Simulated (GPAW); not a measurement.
# GaP (P6_3mc) in GPAW: notebook, part 2 of 2

GPAW 26.7.0. The steps go on from the part before.

## (4) Band structure, BLYP, spin-orbit coupling, no magnetisation

run.py

```python
import numpy as np
from ase import Atoms
from ase.dft.bandgap import bandgap
from ase.io import write
from ase.units import GPa
from gpaw import GPAW, PW, setup_paths
from gpaw.spinorbit import soc_eigenstates

setup_paths.insert(0, '.')

atoms = Atoms(['Ga', 'Ga', 'P', 'P'],
              cell=[[3.8417188846, 0.0, 0.0],
                    [-1.9208594423, 3.3270261483, 0.0],
                    [0.0, 0.0, 6.33293273]],
              scaled_positions=[[0.3333333333, 0.6666666667, 0.00005449],
                                [0.6666666667, 0.3333333333, 0.50005449],
                                [0.3333333333, 0.6666666667, 0.37394551],
                                [0.6666666667, 0.3333333333, 0.87394551]],
              pbc=True)

calc = GPAW(mode=PW(600),
            xc='BLYP',
            kpts={'size': (6, 6, 3), 'gamma': True},
            occupations={'name': 'fermi-dirac', 'width': 0.05},
            nbands=18,
            convergence={'density': 1e-05, 'energy': 1e-05},
            eigensolver='davidson',
            maxiter=150,
            txt='gpaw.txt')
atoms.calc = calc
energy = atoms.get_potential_energy()
forces = atoms.get_forces()
stress = atoms.get_stress()
calc.write('gs.gpw')
write('result.traj', atoms)
print(f'Energy: {energy:.6f} eV')
print('Forces (eV/A):')
print(forces.round(4))
print('Stress (GPa):', (stress / GPa).round(3))
print('Fermi level:', round(calc.get_fermi_level(), 4), 'eV')
print(f'Gap: {bandgap(calc)[0]:.4f} eV, direct: {bandgap(calc, direct=True)[0]:.4f} eV')

path = atoms.cell.bandpath('GMKGALHA,LM,KH', npoints=80, eps=1e-4)
bs_calc = calc.fixed_density(kpts=path, symmetry='off', nbands=33,
                             convergence={'bands': 'CBM+6.0', 'eigenstates': 1e-6}, txt='bands.txt')
bs = bs_calc.band_structure()
bs.write('bs.json')
print(f'Gap on the path: {bandgap(bs_calc)[0]:.4f} eV')

soc = soc_eigenstates(bs_calc, theta=54.7, phi=45)
np.savetxt('soc_bands.dat', soc.eigenvalues(), fmt='%.4f')
mesh = soc_eigenstates('gs.gpw', theta=54.7, phi=45)
np.savetxt('soc_mesh.dat', mesh.eigenvalues(), fmt='%.4f')
print('Fermi level with spin-orbit coupling:', round(mesh.fermi_level, 4), 'eV')
```

Potentials or basis: PAW data sets generated in the run's folder for this functional, pw.

The run is started by

```
$ gpaw-setup -f BLYP Ga P
$ OMP_NUM_THREADS=1 python run.py
```

gpaw.txt:

```text
__  _  _
 | _ |_)|_||  |
 |__||  | ||/\| - 26.7.0

Input parameters:
  mode=PW(ecut=600.0),
  convergence={'density': 1e-05, 'energy': 1e-05},
  eigensolver=Davidson(niter=2),
  kpts=MonkhorstPack(size=(6, 6, 3), gamma=True),
  maxiter=150,
  nbands=18,
  occupations=Occupations(name='fermi-dirac', width=0.05),
  xc=XC(name='BLYP')

Diagonalizing LCAO Hamiltonian
Converting LCAO to pw mode

            P

            Ga
        P

        Ga

Atoms  # Å, Bohr magnetons
|   | symbol |         x |        y |        z |    initial magnetic moments |
|---|--------|-----------|----------|----------|-----------------------------|
| 0 |     Ga | -0.000000 | 2.218017 | 0.000345 | ( 0.0000,  0.0000,  0.0000) |
| 1 |     Ga |  1.920859 | 1.109009 | 3.166811 | ( 0.0000,  0.0000,  0.0000) |
| 2 |      P | -0.000000 | 2.218017 | 2.368172 | ( 0.0000,  0.0000,  0.0000) |
| 3 |      P |  1.920859 | 1.109009 | 5.534638 | ( 0.0000,  0.0000,  0.0000) |

Unit cell  # Å
| periodic |         x |        y |        z |  lengths |     angles |
|----------|-----------|----------|----------|----------|------------|
|      yes |  3.841719 | 0.000000 | 0.000000 | 3.841719 |  90.000000 |
|      yes | -1.920859 | 3.327026 | 0.000000 | 3.841719 |  90.000000 |
|      yes |  0.000000 | 0.000000 | 6.332933 | 6.332933 | 120.000000 |

Number of symmetries: 6
Symmetry operations  # r_c * U_cc + t_c -> r_c
|   | kind |            matrix            |
|---|------|------------------------------|
| 0 |  σ   |  1, 1, 0,  0,-1, 0,  0, 0, 1 |
| 1 |  E   |  1, 0, 0,  0, 1, 0,  0, 0, 1 |
| 2 |  C3  |  0, 1, 0, -1,-1, 0,  0, 0, 1 |
| 3 |  σ   |  0,-1, 0, -1, 0, 0,  0, 0, 1 |
| 4 |  σ   | -1, 0, 0,  1, 1, 0,  0, 0, 1 |
| 5 |  C3  | -1,-1, 0,  1, 0, 0,  0, 0, 1 |

BZ-sampling:
  Number of BZ points: 108
  Number of IBZ points: 17

  Monkhorst-Pack size: [6, 6, 3]
  Monkhorst-Pack shift: [0.08333333333333333, 0.08333333333333333, 0.0]

K-points  # in reciprocal-cell coordinates
|     |                                coordinates |     weight |
|-----|--------------------------------------------|------------|
|   0 | (  0.00000000,   0.00000000,   0.00000000) | 0.00925926 |
|   1 | (  0.00000000,   0.00000000,   0.33333333) | 0.01851852 |
|   2 | (  0.16666667,   0.00000000,  -0.33333333) | 0.05555556 |
|   3 | (  0.16666667,   0.00000000,   0.00000000) | 0.05555556 |
|   4 | (  0.16666667,   0.00000000,   0.33333333) | 0.05555556 |
|   5 | (  0.33333333,  -0.16666667,   0.00000000) | 0.05555556 |
|   6 | (  0.33333333,  -0.16666667,   0.33333333) | 0.11111111 |
|   7 | (  0.33333333,   0.00000000,  -0.33333333) | 0.05555556 |
|   8 | (  0.33333333,   0.00000000,   0.00000000) | 0.05555556 |
|   9 | (  0.33333333,   0.00000000,   0.33333333) | 0.05555556 |
| ... |                                            |            |
|  16 | (  0.50000000,   0.50000000,   0.33333333) | 0.05555556 |

Plane wave coefficients: 2743
Cutoff: 600.0 eV

Spin-components: 1 (collinear spins)
Bands:           18
Projectors:      20
Spin-degeneracy: 2
Datatype:        complex128

Parallelization:
  kpt:    1
  domain: 1
  band:   1

Density:
  Valence electrons: 16.0
  Components: 1
  Grid points: [24 24 36]
  Charge: 0.0  # |e|

Potential:
  Grid points: [24 24 36]

species:
  Ga:
    name:    Gallium
    Z:       31.0
    valence: 3
    core:    28
    charge:  0.0  # [|e|]
    compensation charges:
      type: gauss
      rc: 0.37  # [Å]
      lmax: 2
    cutoffs:
      filter: 2.06  # [Å]
      core: 4.17  # [Å]
    projectors
    | kind |    occ | energy [eV] | rcut [Å] |
    |------|--------|-------------|----------|
    |   4s |  2.000 |      -8.903 |    1.164 |
    |   4p |  1.000 |      -2.515 |    1.164 |
    |    s |        |      18.309 |    1.164 |
    |    p |        |      24.697 |    1.164 |
    |    d |        |       0.000 |    1.164 |

    Using partial waves for Ga as LCAO basis

  P:
    name:    Phosphorus
    Z:       15.0
    valence: 5
    core:    10
    charge:  0.0  # [|e|]
    compensation charges:
      type: gauss
      rc: 0.30  # [Å]
      lmax: 2
    cutoffs:
      filter: 1.69  # [Å]
      core: 1.81  # [Å]
    projectors
    | kind |    occ | energy [eV] | rcut [Å] |
    |------|--------|-------------|----------|
    |   3s |  2.000 |     -13.831 |    0.953 |
    |   3p |  3.000 |      -5.357 |    0.953 |
    |    s |        |      13.380 |    0.953 |
    |    p |        |      21.855 |    0.953 |
    |    d |        |       0.000 |    0.953 |

    Using partial waves for P as LCAO basis

Reference energy: -124405.817847  # eV

eigensolver:
  Davidson
  Converge bands: occupied
  niter=2

density mixing:
  MSR1-Mixer
  Pratt-step length: 0.05
  Maximum mixing coefficient: 0.75
  Old densities: 10
  SVD Regularization: 0.005
  Good broyden scale: 1.0
  Trust region scale: 1.0
  Backstep threshold: 4.0
  History deletion threshold: 6.0
  Fourier metric: weight=20.0, sigma=0.015

occupation numbers:
  Fermi-Dirac:
    width: 0.0500  # eV

poisson solver:
  ecut: 4800.0  # eV

xc functional:
  name: BLYP with 2 nearest neighbor stencil

convergence criteria:
- Maximum integral of absolute [dens]ity change: 1e-05 electrons / valence electron
- Maximum [total energy] change in last 3 cyles: 1e-05 eV / valence electron
- Maximum integral of absolute [eigenst]ate change: 4e-08 eV^2 / valence electron
maximum number of iterations: 150

SCF iterations
|iter     | |      energy | eigst |  dens |
|---------|-|-------------|-------|-------|
|iter:   1| |  -15.633746 | -0.23 |       |
|iter:   2| |  -15.560764 | -1.85 | -0.81 |
|iter:   3| |  -15.199408 | -1.49 | -0.84 |
|iter:   4| |  -15.178286 | -2.94 | -1.57 |
|iter:   5| |  -15.179429 | -4.20 | -1.87 |
|iter:   6| |  -15.179470 | -4.91 | -2.68 |
|iter:   7| |  -15.179474c| -5.97 | -3.33 |
|iter:   8| |  -15.179474c| -6.86 | -3.77 |
|iter:   9| |  -15.179474c| -7.48c| -4.13 |
|iter:  10| |  -15.179474c| -8.55c| -5.18c|

Converged in 10 steps
Energy contributions relative to reference atoms: (reference = -124405.817847)

Energy contributions:
  Kinetic:          58.297639
  Coulomb:         -50.974159
  Zero:              0.035190
  External:          0.000000
  Xc:              -22.538144
  Entropy:          -0.000000
  Spinorbit:         0.000000
  ----------------------------
  Free energy:     -15.179474
  Extrapolated:    -15.179474

dipole moment: (-0.000031, -0.000044, -12.851585)  # |e|*Ang

Fermi level: 6.190
Eigenvalues  # (at kpt = [0.000, 0.000, 0.000])
| band index |      eig [eV] | occ [0-2] |
|------------|---------------|-----------|
|          0 |        -7.096 |     2.000 |
|          1 |        -5.214 |     2.000 |
|          2 |        -1.213 |     2.000 |
|          3 |         4.241 |     2.000 |
|          4 |         4.241 |     2.000 |
|          5 |         5.281 |     2.000 |
[... 8 lines left out ...]
|         14 |        11.068 |     0.000 |
|         15 |        13.542 |     0.000 |
|        ... |               |           |
|         17 |        14.112 |     0.000 |

Gap: 1.429 eV
Transition (v -> c):
  (s=0, k=0, n=7, [0.00, 0.00, 0.00]) -> (s=0, k=0, n=8, [0.00, 0.00, 0.00])
No difference between direct/indirect transitions

Forces  # eV/Ang
|        x |       y |        z |
|----------|---------|----------|
|  0.00000 | 0.00000 |  0.02067 |  # Ga   0
| -0.00000 | 0.00000 |  0.02064 |  # Ga   1
|  0.00000 | 0.00000 | -0.02070 |  # P    2
| -0.00000 | 0.00000 | -0.02064 |  # P    3

Stress tensor  # eV/Ang^3
|         x |         y |         z |
|-----------|-----------|-----------|
| -0.050476 | -0.000000 | -0.000000 |
| -0.000000 | -0.050476 |  0.000000 |
| -0.000000 |  0.000000 | -0.050717 |

# Writing to gs.gpw (mode='')
```

Hardware: 1 thread of AMD EPYC 9R45 (Zen 5), shared host.

What came out:

| Quantity | Value |
| --- | --- |
| Free energy | -15.1795 eV |
| Pressure | 8.1 GPa |
| Largest force | 0.021 eV/Å |
| Band gap on the k mesh | 1.40 eV, direct |
| Band gap along the path | 1.40 eV, direct |

Forces on the atoms (eV/Å):
```
Ga   0.000  0.000  0.021
Ga   0.000  0.000  0.021
P    0.000  0.000 -0.021
P    0.000  0.000 -0.021
```

Levels at the corners of the path, in eV from the valence-band top:
```
point  band 14  band 15  band 16  band 17  band 18  band 19
    Γ    -0.05     0.00     0.00     1.40     1.40     1.76
    M    -2.43    -1.22    -1.22     1.63     1.63     2.90
    K    -3.07    -2.84    -2.84     2.38     2.38     4.91
    Γ    -0.05     0.00     0.00     1.40     1.40     1.76
    A    -0.69    -0.69    -0.69     2.16     2.16     2.16
    L    -2.09    -2.09    -2.09     1.75     1.75     1.75
    H    -1.75    -1.74    -1.74     2.54     2.54     2.55
    A    -0.69    -0.69    -0.69     2.16     2.16     2.16
    L    -2.09    -2.09    -2.09     1.75     1.75     1.75
    M    -2.43    -1.22    -1.22     1.63     1.63     2.90
    K    -3.07    -2.84    -2.84     2.38     2.38     4.91
    H    -1.75    -1.74    -1.74     2.54     2.54     2.55
```

Caveat: the data sets keep Ga 3d, Li 1s and Be 1s frozen, and some such compounds lay over 1.5 % in volume off other programs; spin-orbit coupling was added after a scalar SCF, so levels and gaps hold it while energy, forces, pressure and moments don't; this program's spin-orbit splittings come out too wide for heavy elements.

## (5) Equation of state, PBE

run.py

```python
from ase.eos import EquationOfState
from ase.io import Trajectory, read
from ase.units import GPa
from gpaw import GPAW, PW, setup_paths

setup_paths.insert(0, '.')

atoms = read('GaP.xyz')

traj = Trajectory('eos.traj', 'w')
volumes, energies = [], []
for x in [0.94, 0.96, 0.98, 1.0, 1.02, 1.04, 1.06]:
    a = atoms.copy()
    a.set_cell(atoms.cell * x**(1 / 3), scale_atoms=True)
    calc = GPAW(mode=PW(600),
                xc='PBE',
                kpts={'size': (6, 6, 3), 'gamma': True},
                occupations={'name': 'fermi-dirac', 'width': 0.05},
                setups={'Ga': 'jth', 'P': 'jth'},
                nbands=-10,
                convergence={'density': 1e-05, 'energy': 1e-05},
                maxiter=150,
                txt=f'eos-{x:.2f}.txt')
    a.calc = calc
    energies.append(a.get_potential_energy(force_consistent=True))
    volumes.append(a.get_volume())
    p = -a.get_stress()[:3].mean() / GPa
    calc.write(f'eos-{x:.2f}.gpw')
    traj.write(a)
    print(f'{x:.2f} {volumes[-1]:10.4f} A^3 {energies[-1]:14.6f} eV {p:9.3f} GPa', flush=True)

v0, e0, B = EquationOfState(volumes, energies, eos='birchmurnaghan').fit()
print(f'V0 = {v0:.4f} A^3, E0 = {e0:.6f} eV, B0 = {B / GPa:.2f} GPa')
```

GaP.xyz

```xyz
4
Lattice="3.8417188846 0.0000000000 0.0000000000 -1.9208594423 3.3270261483 0.0000000000 0.0000000000 0.0000000000 6.3329327300" Properties=species:S:1:pos:R:3 pbc="T T T"
Ga    -0.0000000002      2.2180174323      0.0003450815
Ga     1.9208594425      1.1090087160      3.1668114465
P     -0.0000000002      2.2180174323      2.3681717595
P      1.9208594425      1.1090087160      5.5346381245
```

Potentials or basis: JTH PAW 2.0, PBE, pw.

The run is started by

```
$ OMP_NUM_THREADS=1 python run.py
```

It converged, with:

- Equilibrium volume: 20.86 Å³/atom
- Bulk modulus at fixed shape and positions: 76 GPa
- Pressure derivative of the bulk modulus: 4.7

Energy against volume, from the lowest point:
```tsv
volume (Å³/atom)	energy (meV/atom)
19.022	45.39
19.427	26.33
19.831	12.83
20.236	4.30
20.641	0.16
21.046	0.00
21.450	3.43
```

Caveat: the program truncates these outside data sets; the cell was scaled at fixed shape and fractional positions, which overstates the stiffness of a crystal with free parameters, most of all of layers and chains.

## (6) Band structure, LDA

run.py

```python
from ase.dft.bandgap import bandgap
from ase.io import read, write
from ase.units import GPa
from gpaw import GPAW, PW, setup_paths

setup_paths.insert(0, '.')

atoms = read('GaP.cif')

calc = GPAW(mode=PW(600),
            xc='LDA',
            kpts={'size': (6, 6, 3), 'gamma': True},
            occupations={'name': 'fermi-dirac', 'width': 0.05},
            setups={'Ga': 'jth', 'P': 'jth'},
            nbands=-10,
            convergence={'density': 1e-05, 'energy': 1e-05},
            maxiter=150,
            txt='gpaw.txt')
atoms.calc = calc
energy = atoms.get_potential_energy()
forces = atoms.get_forces()
stress = atoms.get_stress()
calc.write('gs.gpw')
write('result.traj', atoms)
print(f'Energy: {energy:.6f} eV')
print('Forces (eV/A):')
print(forces.round(4))
print('Stress (GPa):', (stress / GPa).round(3))
print('Fermi level:', round(calc.get_fermi_level(), 4), 'eV')
print(f'Gap: {bandgap(calc)[0]:.4f} eV, direct: {bandgap(calc, direct=True)[0]:.4f} eV')

path = atoms.cell.bandpath('GMKGALHA,LM,KH', npoints=100, eps=1e-4)
bs_calc = calc.fixed_density(kpts=path, symmetry='off', nbands=-24,
                             convergence={'bands': 'CBM+6.0', 'eigenstates': 1e-6}, txt='bands.txt')
bs = bs_calc.band_structure()
bs.write('bs.json')
print(f'Gap on the path: {bandgap(bs_calc)[0]:.4f} eV')
```

GaP.cif

```cif
data_GaP
_cell_length_a 3.84171888
_cell_length_b 3.84171888
_cell_length_c 6.33293273
_cell_angle_alpha 90.00000000
_cell_angle_beta 90.00000000
_cell_angle_gamma 120.00000000
_space_group_name_H-M_alt 'P1'
_space_group_name_Hall 'P 1'
_space_group_IT_number 1
loop_
_space_group_symop_operation_xyz
'x,y,z'
loop_
_atom_site_label
_atom_site_type_symbol
_atom_site_symmetry_multiplicity
_atom_site_Wyckoff_symbol
_atom_site_fract_x
_atom_site_fract_y
_atom_site_fract_z
_atom_site_occupancy
Ga1 Ga 1 a 0.3333333333 0.6666666667 0.0000544900 1
Ga2 Ga 1 a 0.6666666667 0.3333333333 0.5000544900 1
P1 P 1 a 0.3333333333 0.6666666667 0.3739455100 1
P2 P 1 a 0.6666666667 0.3333333333 0.8739455100 1
```

Potentials or basis: JTH PAW 2.0, LDA, pw.

The run is started by

```
$ OMP_NUM_THREADS=1 python run.py
```

The run converged. Its results:

```
Free energy             : -20.9130 eV
Pressure                : -2.9 GPa
Largest force           : 0.006 eV/Å
Band gap on the k mesh  : 1.19 eV, direct
Band gap along the path : 1.19 eV, direct
```

Forces in eV/Å, atoms in the order of the input:
```
Ga   0.000  0.000 -0.006
Ga   0.000  0.000 -0.006
P    0.000  0.000  0.006
P    0.000  0.000  0.006
```

Levels at the corners of the path, in eV from the valence-band top:
```
point  band 14  band 15  band 16  band 17  band 18  band 19  band 20  band 21  band 22  band 23
    Γ    -1.26    -1.26    -0.19     0.00     0.00     1.19     1.61     3.55     3.55     3.92
    M    -5.75    -4.25    -2.78    -2.52    -1.22     1.37     2.72     3.68     4.54     5.73
    K    -6.22    -4.75    -3.17    -3.17    -2.91     2.06     4.87     4.87     6.67     6.80
    Γ    -1.26    -1.26    -0.19     0.00     0.00     1.19     1.61     3.55     3.55     3.92
    A    -4.09    -0.71    -0.71    -0.71    -0.71     1.97     1.97     4.33     4.33     4.33
    L    -6.80    -2.21    -2.21    -2.13    -2.13     1.53     1.53     2.92     2.92     6.84
    H    -6.79    -4.02    -4.02    -1.76    -1.76     2.34     2.34     4.67     4.67     6.24
    A    -4.09    -0.71    -0.71    -0.71    -0.71     1.97     1.97     4.33     4.33     4.33
    L    -6.80    -2.21    -2.21    -2.13    -2.13     1.53     1.53     2.92     2.92     6.84
    M    -5.75    -4.25    -2.78    -2.52    -1.22     1.37     2.72     3.68     4.54     5.73
    K    -6.22    -4.75    -3.17    -3.17    -2.91     2.06     4.87     4.87     6.67     6.80
    H    -6.79    -4.02    -4.02    -1.76    -1.76     2.34     2.34     4.67     4.67     6.24
```

Caveat: the program truncates these outside data sets. LDA gaps usually lie below the measured ones, often by a third to a half.

## (7) Summary

| task | level | potentials or basis | spin | eigensolver | band path | band points | spin axis theta (degrees) | spin axis phi (degrees) | gap on the mesh (eV) | pressure (GPa) | V0 of scaled cells (Å³/atom) | B0 (GPa) | largest force (eV/Å) |
| --- | --- | --- | --- | --- | --- | --- | --- | --- | --- | --- | --- | --- | --- |
| equation of state | C09-vdW | GPAW PAW data sets (gpaw-data 1.2.1), pw | off | - | - | - | - | - | - | - | 20.80 | 86 | - |
| band structure | BLYP | PAW data sets generated in the run's folder for this functional, pw | SOC, no magnetisation | davidson | GMKGALHA,LM,KH | 80 | 54.7 | 45 | 1.40 | 8.1 | - | - | 0.02 |
| equation of state | PBE | JTH PAW 2.0, PBE, pw | off | - | - | - | - | - | - | - | 20.86 | 76 | - |
| band structure | LDA | JTH PAW 2.0, LDA, pw | off | - | GMKGALHA,LM,KH | 100 | - | - | 1.19 | -2.9 | - | - | 0.01 |

Alike in all rows: cell as given; k mesh 6 × 6 × 3; cutoff (eV) 600; smearing fermi-dirac 0.05 eV.

Caveats: the data sets keep Ga 3d, Li 1s and Be 1s frozen, and some such compounds lay over 1.5 % in volume off other programs (some runs); the cell was scaled at fixed shape and fractional positions, which overstates the stiffness of a crystal with free parameters, most of all of layers and chains (some runs); the program truncates these outside data sets (some runs); the PAW data sets were made with another functional, which shifts forces and pressure a little (some runs); spin-orbit coupling was added after a scalar SCF, so levels and gaps hold it while energy, forces, pressure and moments don't (some runs); this program's spin-orbit splittings come out too wide for heavy elements (some runs).

Total energies depend on the potentials used, so only differences within one code and one set of settings carry meaning.
